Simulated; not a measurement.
# YbSn: from pressures at one cell to lattice constants

```yaml
crystal:
  lattice:
    - [3.50725, 0.00000, 0.00000]
    - [0.00000, 3.50725, 0.00000]
    - [0.00000, 0.00000, 4.40000]
  atoms:
    - { symbol: Yb, position: [0.50000, 0.50000, 0.50000] }
    - { symbol: Sn, position: [0.00000, 0.00000, 0.00000] }
```

Conventional cell: a = 3.507 Å, b = 3.507 Å, c = 4.400 Å, α = 90.00°, β = 90.00°, γ = 90.00°. Yb (atom 1) is surrounded by 8 Sn at 3.32 Å and 4 Yb at 3.51 Å. Around Sn (atom 2) lie 8 Yb at 3.32 Å and 4 Sn at 3.51 Å.

The cell is COD entry 1541076, as deposited and not checked against the literature; nothing was relaxed.

Semilocal functionals without a Hubbard term describe localised f shells poorly; where the shell is localised, the real material differs.

No spin–orbit coupling, which matters for the heavy atoms here.

All-electron LAPW, scalar-relativistic.

Numerical set-up: a Γ-centred 12×12×9 k mesh, Fermi–Dirac smearing of 0.08 eV, basis error target 1 meV/atom, no spin polarisation.

With PBE, a Birch–Murnaghan fit over five volumes gives V0 = 27.14 Å³/atom, B0 = 45.0 GPa and B0′ = 4.42. At the listed cell (27.06 Å³/atom) the functionals give these pressures:

| functional | P (GPa) |
| --- | --- |
| PBE | 0.13 |
| LDA | -4.78 |
| PBEsol | -2.71 |
| r²SCAN | -1.03 |

Problem. Taking the stiffness at this cell, B = B0 + B0′P = 45.6 GPa, to hold for all functionals, estimate each one's zero-pressure volume for this shape.

Solution. Murnaghan's form from the cell, V0 = V (1 − B0′P/B)^(−1/B0′), gives PBEsol 25.67, r²SCAN 26.48 Å³/atom, against 27.14 for PBE; in length, PBEsol -1.8 %, r²SCAN -0.8 % from PBE. Each functional's own stiffness differs, by 20 to 30 % at times, and the shifts of volume are uncertain by as much. LDA lies too far from zero pressure for this estimate.

Problem. A second r²SCAN run at V/V(cell) = 1.04 gives -2.70 GPa. Use both r²SCAN points to improve its estimate.

Solution. The mean modulus over that step is −ΔP/Δln V = 42 GPa. A Murnaghan curve with the same B0′ through both points has B0 = 51 GPa and V0 = 26.49 Å³/atom, which confirms the first estimate of 26.48.

Run times: 9 timed runs behind this (inputs of 2 atoms) took 22 to 91 s of wall time each (median 27 s), on one thread (processor not recorded). The program was a development build.
